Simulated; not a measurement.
# CoBr2: the cost of one run

Program: an electronic-structure code. Level of theory: DFT PBEsol+U (U_eff = 8 eV on Co d), plane waves, PAW. These are calculated values, not measurements.

The COD entry's cell or inner coordinates are ideal or old and differ from later refinements, so a difference from it is no clean test against experiment.

## Step 1: Starting point

Symmetry: P-3m1, No. 164, trigonal system. The conventional cell has a = 3.728 Å, b = 3.728 Å, c = 6.169 Å, α = 90.00°, β = 90.00°, γ = 120.00°. Around Co (site symmetry -3m) lie 6 Br at 2.65 Å. Br (site symmetry 3m) has 3 Co at 2.65 Å as nearest neighbours.

Structure file:

```xyz
3
Lattice="3.7280 0.0000 0.0000 -1.8640 3.2285 0.0000 0.0000 0.0000 6.1690" Properties=species:S:1:pos:R:3 pbc="T T T"
Co    0.0000    0.0000    0.0000
Br    0.0000    2.1524    1.5423
Br    1.8640    1.0762    4.6268
```

An earlier series on this cell reached its lowest free state from «ferromagnetic start, free, natural orbitals of the symmetric run filled by rank», perhaps among other starts.

## Step 2: Site moments held (series factor 0.95; the input gives the size)

input.yaml reads:

```yaml
crystal:
  lattice:
    - [3.72799913, 0.0, 0.0]
    - [-1.86399957, 3.22854195, 0.0]
    - [0.0, 0.0, 6.1690005]
  atoms:
    - { symbol: Co, position: [0.0, 0.0, 0.0], spin: 2.64 }
    - { symbol: Br, position: [0.3333333333, 0.6666666667, 0.25] }
    - { symbol: Br, position: [0.6666666667, 0.3333333333, 0.75] }
basis:
  ecutwfc: 420
  ecutrho_ratio: 4
kpoints:
  mp_grid: { grid: [6, 6, 3] }
hamiltonian:
  xc: pbesol
  hubbard:
    sites:
      - { site: 0, l: d, u_eff: 8.0, starting_ns: [{ spin: up, occupation_matrix: s0up }, { spin: down, occupation_matrix: s0down }] }
    occupation_matrices:
      s0up:
        matrix:
          - [0.97, 0.0, 0.0, 0.0, 0.0]
          - [0.0, 0.97, 0.0, 0.0, 0.0]
          - [0.0, 0.0, 0.97, 0.0, 0.0]
          - [0.0, 0.0, 0.0, 0.97, 0.0]
          - [0.0, 0.0, 0.0, 0.0, 0.97]
      s0down:
        matrix:
          - [0.02, 0.0, 0.0, 0.0, 0.0]
          - [0.0, 0.56, 0.0, 0.0, -0.47053]
          - [0.0, 0.0, 0.56, -0.47053, 0.0]
          - [0.0, 0.0, -0.47053, 0.43, 0.0]
          - [0.0, -0.47053, 0.0, 0.0, 0.43]
    ns_hold: { iters: 8 }
scf:
  occupations: { method: gaussian, width: 0.05 }
  lower_state_search: "off"
  max_iter: 150
output:
  forces: true
  stress: true
  eigenvalues: true
  populations: true
  hubbard: { sites: [{ site: 0, l: d }] }
magnetization:
  spin_polarized: true
  spin_locking: { lock_spins: true }
```

The typed matrices put 0.97 on the chosen orbitals and 0.02 on the others, and are held for 8 cycles. The lock stays on to the end, so the result is a constrained state.

The run is started by

```console
> dft run input.yaml --threads 2 --pin off --max-ram 3072MiB --backend cpu --events-out ev --progress --plain --runs-dir out
```

What time and memory should one allow on 2 threads of Arm Neoverse V2, shared host?

About 5.9 s, with a peak of 0.36 GiB.
